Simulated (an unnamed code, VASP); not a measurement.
# One calculation of GeSe, two programs

```
CELL_PARAMETERS angstrom
0.00000 2.80845 2.80845
2.80845 0.00000 2.80845
2.80845 2.80845 0.00000
ATOMIC_POSITIONS crystal
Ge 0.00000 0.00000 0.00000
Se 0.50000 0.50000 0.50000
```

Measurements of this composition are mostly on another form, of space group No. 62.

Alike in both runs: task single point; functional PBEsol; k mesh 6 × 6 × 6; occupations gaussian, width 0.1 eV; no spin polarisation.

```csv
,VASP,unnamed code
version,VASP 6.6.1,unnamed code
potentials or method,"VASP PAW PBE potentials, release 64 (Ge_d, Se)","scalar-relativistic, plane waves, PAW"
plane-wave cutoff (eV),520,420
valence electrons in the cell,20,30
```

|  | VASP | unnamed code | unnamed code less VASP |
| --- | --- | --- | --- |
| gap on the k mesh at the Fermi level (eV) | 0.20 | 0.20 | -0.003 |
| least direct gap on the mesh (eV) | 0.20 | 0.20 | -0.003 |
| pressure (GPa) | -2.1 | -2.1 | +0.02 |

The two sets of potentials don't hold the same shells in valence.

Caveats: the PAW data sets were made with another functional, which shifts forces and pressure a little (VASP). A k mesh can miss the band edges.

Cost of the runs:

- unnamed code: 0.89 s of wall time on 4 threads of an Arm Neoverse N1, started by `dft run input.yaml --threads 4 --pin off --max-ram 5120MiB --backend cpu --events-out ev --progress --plain --runs-dir out`.

Each run was timed once on a shared host, so it is rough. A run may also have computed things that aren't shown. The unnamed code was a development build.
